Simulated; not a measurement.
Input and command of a calculation (plane waves; scalar-relativistic PAW potentials unless the input names others):

```yaml
crystal:
  lattice:
    - [2.7994073555, 0.0, 0.0044884306]
    - [0.0, 4.585459384, 0.0]
    - [-0.2522340551, 0.0, 4.9076145418]
  atoms:
    - { symbol: Ti, position: [0.0440203071, 0.75, 0.3002057726] }
    - { symbol: Ti, position: [0.9559796929, 0.25, 0.6997942274] }
    - { symbol: Pd, position: [0.4890975094, 0.75, 0.8146376684] }
    - { symbol: Pd, position: [0.5109024906, 0.25, 0.1853623316] }
basis:
  ecutwfc: 420
kpoints:
  mp_grid: { grid: [16, 10, 10] }
hamiltonian:
  xc: pbe
scf:
  occupations: { method: gaussian, width: 0.1 }
  max_iter: 50
output:
  forces: true
  eigenvalues: true
  stress: true
total_charge: 6
```

```bash
dft run input.yaml --threads 1 --pin off --max-ram 2560MiB --backend cpu --events-out ev --progress --plain --runs-dir out
```

Abridged log:
```
Basis set: ecut = 420 eV, 1219 PW (Γ), exchange–correlation on 40×64×72 points (8 copies of the dense FFT grid, shifted against one another)
Bands: 33, of which v1, the nominal top of the filled ones, is band 27 counted from 1 (26 counted from 0)
Symmetry: 4 space group operations
k-points: 492 of 1600
SCF iter   1: F=—  HF=-19099.689234 eV  |F-HF|=—  |Δ(HF+E_count)|=         —  Δρ=5.12e-1  dr2=1.96e2  ethr=1.77e-3  ⟨swp⟩=5.1  Hψ=66946  notcnv=0
SCF iter   2: F=—  HF=-19046.663770 eV  |F-HF|=—  |Δ(HF+E_count)|=    5.30e1  Δρ=1.33e-1  dr2=1.08e1  ethr=1.77e-3  ⟨swp⟩=4.3  Hψ=53145  notcnv=0  defer=573
SCF iter   3: F=—  HF=-19045.257822 eV  |F-HF|=—  |Δ(HF+E_count)|=    1.41e0  Δρ=6.86e-2  dr2=3.03e0  ethr=1.77e-3  ⟨swp⟩=3.9  Hψ=37652  notcnv=0  defer=298
SCF iter   4: F=—  HF=-19045.274184 eV  |F-HF|=—  |Δ(HF+E_count)|=   1.64e-2  Δρ=3.25e-2  dr2=1.11e0  ethr=1.77e-3  ⟨swp⟩=3.6  Hψ=33555  notcnv=0  defer=334
SCF iter   5: F=—  HF=-19045.116135 eV  |F-HF|=—  |Δ(HF+E_count)|=   1.58e-1  Δρ=2.00e-2  dr2=3.02e-1  ethr=1.77e-3  ⟨swp⟩=2.8  Hψ=25900  notcnv=0  defer=354
SCF iter   6: F=—  HF=-19045.082736 eV  |F-HF|=—  |Δ(HF+E_count)|=   3.34e-2  Δρ=3.65e-3  dr2=1.05e-2  ethr=5.60e-4  ⟨swp⟩=2.7  Hψ=23103  notcnv=0  defer=391
SCF iter   7: F=—  HF=-19045.081851 eV  |F-HF|=—  |Δ(HF+E_count)|=   8.85e-4  Δρ=6.40e-4  dr2=3.86e-4  ethr=1.95e-5  ⟨swp⟩=2.1  Hψ=24393  notcnv=0  defer=388
SCF iter   8: F=—  HF=-19045.081919 eV  |F-HF|=—  |Δ(HF+E_count)|=   6.83e-5  Δρ=4.33e-4  dr2=2.05e-4  ethr=7.15e-7  ⟨swp⟩=2.0  Hψ=21705  notcnv=0  defer=388
SCF iter   9: F=—  HF=-19045.081909 eV  |F-HF|=—  |Δ(HF+E_count)|=   9.66e-6  Δρ=1.35e-4  dr2=2.01e-5  ethr=3.79e-7  ⟨swp⟩=2.0  Hψ=20119  notcnv=0  defer=388
SCF iter  10: F=—  HF=-19045.081857 eV  |F-HF|=—  |Δ(HF+E_count)|=   5.20e-5  Δρ=2.96e-5  dr2=9.38e-7  ethr=3.72e-8  ⟨swp⟩=1.3  Hψ=16471  notcnv=0  defer=387
SCF iter  11: F=—  HF=-19045.081857 eV  |F-HF|=—  |Δ(HF+E_count)|=   5.60e-8  Δρ=1.06e-5  dr2=1.05e-7  ethr=1.74e-9  ⟨swp⟩=1.8  Hψ=17423  notcnv=0  defer=387
SCF iter  12: F=-19045.081857 eV  HF=-19045.081857 eV  |F-HF|=3.27e-11  |Δ(HF+E_count)|=   3.69e-9  Δρ=8.78e-7  dr2=4.23e-10  ethr=1.85e-10  ⟨swp⟩=9.1  Hψ=68384  notcnv=0
SCF 1 converged in 12 iterations: F = -19045.081857 eV  dr2 = 4.23e-10
SCF converged after 12 iterations
Free energy (F): -19045.081857 eV
Harris-Foulkes:  -19045.081857 eV  (|F-HF|=3.27e-11)
Internal energy: -19045.070034 eV  (E = F + TS)
E sigma→0 (E₀):  -19045.075946 eV
Entropy (-TS):   -0.011823 eV (-2.956 meV/atom)
Fermi energy:    15.374073 eV
--- Forces (eV/Å), atoms counted from 1 ---
  atom   1  Ti     0.05857477     0.00000000    -0.72328027
  atom   2  Ti    -0.05857477     0.00000000     0.72328027
  atom   3  Pd     0.04164202     0.00000000    -0.04199791
  atom   4  Pd    -0.04164202     0.00000000     0.04199791
--- Stress (GPa, compression-positive) ---
       62.592447       0.000000      -0.517204
        0.000000      42.673195       0.000000
       -0.517204       0.000000      38.743970
  P = ⅓ Tr σ = 48.0032 GPa (480.032 kbar)
```

Problem. What should be changed?

Solution. The fault is a net charge on a solid that should be neutral, 6 electrons a cell too few, offset by a uniform background, so that energy and pressure hang on that convention (total_charge: not typed → 6, the first being the value of the sound run). Setting it back cures it. The run converged all the same, with a total energy on another zero, pressure 48.00 GPa (with the neutralising background of the charged cell), largest force 0.726 eV/Å, no gap on the mesh, so convergence alone doesn't show that an input is right. A reference run on usual settings, whose relaxation ended at this geometry, converged, and the end of its own relaxation has pressure 0.00 GPa, largest force 0.001 eV/Å, no gap on the mesh.

It took 67 s on 1 thread of Arm Neoverse V2, on a shared host, peak memory 0.88 GiB.